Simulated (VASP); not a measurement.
Crystal: HoIn3.

```
CELL_PARAMETERS angstrom
4.57320 0.00000 0.00000
0.00000 4.57320 0.00000
0.00000 0.00000 4.57320
ATOMIC_POSITIONS crystal
Ho 0.00000 0.00000 0.00000
In 0.50000 0.50000 0.00000
In 0.50000 0.00000 0.50000
In 0.00000 0.50000 0.50000
```

```yaml
Program: VASP 6.6.1
Task: single point
Functional: PBE
Potentials_or_basis: VASP PAW PBE potentials, release 64 (Ho, In_d)
Cutoff: 520 eV
k_mesh: 6 × 6 × 6
Occupations: fermi-dirac, width 0.05 eV
Spin: collinear spin, ferromagnetic start
Starting_moments: "[4.0, 0.0, 0.0, 0.0] μB"
```

On this cell: pressure 3.6 GPa; largest force zero by symmetry; net moment 3.63 μB per cell; site moments Ho +3.55; In -0.00 μB; band gap on the k mesh none (metal or under the smearing width).

The same run follows on a disturbed copy (atoms moved at random, drawn with an rms of 0.05 Å):

```
Ho In
1.0
     4.57320    0.00000    0.00000
     0.00000    4.57320    0.00000
     0.00000    0.00000    4.57320
Ho In
1 3
Direct
  0.00072 0.00230 0.00454
  0.52139 0.50145 0.99473
  0.48260 0.99619 0.51036
  0.99121 0.49950 0.49194
```

Q: What does the disturbed cell give?

A: The energy (extrapolated to zero smearing) moves by +8.6 meV/atom; pressure 3.8 GPa; largest force 0.446 eV/Å; net moment 3.64 μB per cell; site moments Ho +3.54; In +0.00 μB; band gap on the k mesh none (metal or under the smearing width).

Forces in eV/Å, atoms in the order of the input:
```
Ho   0.040 -0.048 -0.089
In  -0.435 -0.025  0.095
In   0.220  0.066 -0.159
In   0.174  0.008  0.153
```

Stress tensor (GPa, compression positive):
```
 3.77 -0.02  0.00
-0.02  3.74  0.00
 0.00  0.00  3.85
```

Caveats: the magnetic or orbital state may not be the lowest; spin-orbit coupling is left out, which moves the levels of the heavy elements; without U or exact exchange the f levels are misplaced, which can close gaps and shift moments and volumes.

Timing: of two timed runs behind this (PBE single point; inputs of 4 atoms), the shorter took 2.1 min of wall time and the longer 29 min, on one MPI rank of Intel Xeon 6975P-C (Granite Rapids). Launch command: `mpirun -np 1 vasp_std > vasp.out`. The hosts were shared with other jobs.
